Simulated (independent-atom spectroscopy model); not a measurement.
# Electron backscattering and penetration of IrCl₃

Material: IrCl₃, density 5.589 g/cm³ (from a cell in the Crystallography Open Database). Simulated by single-scattering Monte Carlo in a thick homogeneous target (6000 tracks per energy, so values carry statistical noise): Dirac partial-wave elastic cross sections of free atoms and continuous slowing down by the Joy-Luo formula, without straggling or secondary electrons. Tracks are followed down to 3 % of the beam energy or 100 eV, whichever is larger.

Beam tilt 30° from the normal.

```
beam (keV)  backscatter coefficient  mean exit energy / beam energy  depth holding 99 % of tracks (nm)  median deposition depth (nm)  radius holding 90 % of exits (nm)
         2                     0.38                            0.71                                 54                            15                                 27
        25                     0.44                            0.75                               2400                           690                               1400
        30                     0.43                            0.75                               3200                           920                               1800
```

Run: 1.5 s of CPU time on 1 thread of Intel(R) Xeon(R) Processor @ 2.60GHz (shared host), peak memory 0.87 GiB.
